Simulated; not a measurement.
These are results of DFT PBE, scalar-relativistic, plane waves, PAW, not measurements. All cells share a 420 eV cutoff and Γ-centred k meshes spaced at most about 0.3 Å⁻¹ (about 0.25 or finer for metals, 2π included). Collinear spin in cells that started with moments and kept them past the coarse steps, no spin elsewhere.

Temperature and zero-point effects are left out.

Two relaxed structures of CrWN₂:

A. (site moments Cr 2.2; W -0.2 μB) Space group P4/mmm (No. 123), tetragonal, a = 3.031 Å, c = 4.213 Å. Cr is surrounded by 6 N at 2.11–2.14 Å and 8 W at 3.01 Å; W is surrounded by 6 N at 2.11–2.14 Å and 8 Cr at 3.01 Å; around N on its first site lie 2 Cr at 2.11 Å and 4 W at 2.14 Å; N on its second site has 2 W at 2.11 Å and 4 Cr at 2.14 Å.

B. (site moments Cr 2.0 μB) Space group R3m (No. 160), trigonal, a = 2.900 Å, c = 15.843 Å. Around Cr lie 6 N at 2.10–2.13 Å, 1 W at 2.63 Å, 6 Cr at 2.90 Å and 3 W at 3.13 Å; around W lie 6 N at 2.14–2.16 Å, 1 Cr at 2.63 Å, 6 W at 2.90 Å and 3 Cr at 3.13 Å; around N on its first site lie 3 Cr at 2.13 Å and 3 W at 2.14 Å; N on its second site is surrounded by 3 Cr at 2.10 Å and 3 W at 2.16 Å.

Task: Which would you expect to be lower, and how large is the difference?

Result: B is lower, by 191 meV/atom. A has Cr and W ordered on rock salt sites, space group P4/mmm (No. 123), 9.7 Å³/atom and no gap on its mesh; B has space group R3m (No. 160), 9.6 Å³/atom and no gap. Origin: A was invented; B is a Materials Project cell, relaxed. A third cell relaxed alike, in P-3m1, lies 32 meV/atom below the lower of the two.

Spin–orbit coupling, which can matter for W, is left out. Another magnetic order may lie lower. Cells relaxed within their symmetry can be saddle points.

Cost: 3 of the runs behind this (PBE cell relaxation; inputs of 4 atoms) took 3.4 to 28 min of wall time each, on one thread of Arm Neoverse V2. Launch command: `dft run input.yaml --threads 1 --pin off --max-ram 2560MiB --backend cpu --events-out ev --progress --plain --runs-dir out`. The hosts were shared, and the program was a development build.
